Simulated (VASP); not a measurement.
The system is ZrO2.

```
Zr O
1.0
     7.66609    0.00000    0.00000
     0.00000    3.44779    0.00000
     0.00000    0.00000    5.42584
Zr O
4 8
Direct
  0.83043 0.25000 0.14395
  0.33043 0.25000 0.35605
  0.66957 0.75000 0.64395
  0.16957 0.75000 0.85605
  0.10998 0.25000 0.10845
  0.35664 0.75000 0.13095
  0.85664 0.75000 0.36905
  0.60998 0.25000 0.39155
  0.39002 0.75000 0.60845
  0.14336 0.25000 0.63095
  0.64336 0.25000 0.86905
  0.89002 0.75000 0.89155
```

Measurements of this composition are mostly on another form, of space group No. 14.

Base run:

```yaml
Program: VASP 6.6.1
Functional: r2SCAN
Potentials_or_basis: VASP PAW PBE potentials, release 64 (Zr_sv, O)
Cutoff: 520 eV
k_mesh: 3 × 6 × 4
Occupations: fermi-dirac, width 0.02 eV
Spin: no spin polarisation
```

Its results: band gap on the k mesh 4.70 eV, indirect (least direct gap 4.80 eV); pressure 0.3 GPa; largest force 0.015 eV/Å.

Question: The run is repeated on the same cell with these changes: functional from r2SCAN to PBE; occupations from fermi-dirac, width 0.02 eV to gaussian, width 0.15 eV. What comes out?

Answer: Band gap on the k mesh 4.17 eV, indirect (least direct gap 4.34 eV); pressure 3.7 GPa; largest force 0.095 eV/Å.

Caveats: an odd mesh through Γ misses points on the zone boundary, where band edges often lie; the PAW data sets were made with another functional, which shifts forces and pressure a little (some runs).

Of two timed runs behind this (inputs of 12 atoms), the shorter took 4.3 min of wall time and the longer 16 min, on one MPI rank of Intel Xeon Platinum 8259CL (Skylake/Cascade Lake). Launch command: `mpirun -np 1 vasp_std > vasp.out`. The hosts were shared, so the times are rough.
